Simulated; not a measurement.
Runs of the program on TiH2. Symmetry: I4/mmm, No. 139, tetragonal system. The conventional cell has a = 3.193 Å, b = 3.193 Å, c = 4.267 Å, α = 90.00°, β = 90.00°, γ = 90.00°. Ti (site symmetry 4/mmm) has 8 H at 1.92 Å as nearest neighbours. H (site symmetry -4m2) is surrounded by 4 Ti at 1.92 Å and 2 H at 2.13 Å.

```tsv
task	level	potentials or basis	spin	cell	k mesh	cutoff (eV)	smearing	other keys	mesh quality	gap on the mesh (eV)	pressure (GPa)	moment (μB)
relaxation of cell and atoms	BLYP+D3(BJ)	JTH PAW	non-collinear, random start	relaxed from: atoms moved at random, drawn with an rms of 0.05 Å	8 × 8 × 9	1230	fermi-dirac 0.15 eV	-	not flagged	-	0.0	0.00
density of states	BLYP	built-in PAW	non-collinear, ferromagnetic start	as given	12 × 12 × 12	420	tetrahedron	-	not flagged	none	(a)	0.00
single point	HSE03+D3(BJ)-ATM	PseudoDojo stringent (PBEsol files)	off	as given	7 × 7 × 7	1143	methfessel-paxton 0.01 eV	-	coarse	none	-11.1	-
projected density of states	PBEsol+D3(BJ)	JTH PAW	off	as given	12 × 12 × 12	1230	tetrahedron	scf.occupations.width = left out; scf.occupations.method = tetrahedron	not flagged	none	-10.6	-
ladder of functionals	RPBE+D4	built-in PAW earlier set	off	as given	12 × 12 × 12	1000	cold 0.025 eV	basis.ecutrho_ratio = 6	not flagged	none	-7.0	-
```

Q: Fill in the values left out.

A: (a) 3.7.

Caveats: some runs use coarse meshes; pairwise dispersion overbinds metals, which lowers pressure and volume (some runs); the starting moments weren't kept (some runs); the PAW data sets come from PBE, with cores solved anew for the run's functional, which leaves a small shift of forces and pressure (some runs); with tetrahedron occupations forces and stress needn't match the slope of the energy (some runs); the plane-wave basis is chosen anew once the cell has moved, so the energies of steps on either side of that aren't comparable (some runs); the potentials were made for another functional, which shifts forces and pressure (some runs); the dispersion damping was fitted for another functional or another form of the correction (some runs).

A gap of «none» marks a metal or a gap under the smearing width.

Runs at the PBE level aren't shown here.

Timing: 5 timed runs behind this (inputs of 3 atoms) needed 2.5 s to 6.9 min of wall time each (median 22 s), on 2 threads of AMD EPYC 9R45 (Zen 5) or Arm Neoverse V1. Of these: BLYP+D3(BJ) cell relaxation, 6.9 min. Launch command: `dft run input.yaml --threads 2 --pin off --max-ram 5120MiB --backend cpu --events-out ev --progress --plain --runs-dir out`. The hosts were shared with other jobs. The program was a development build.
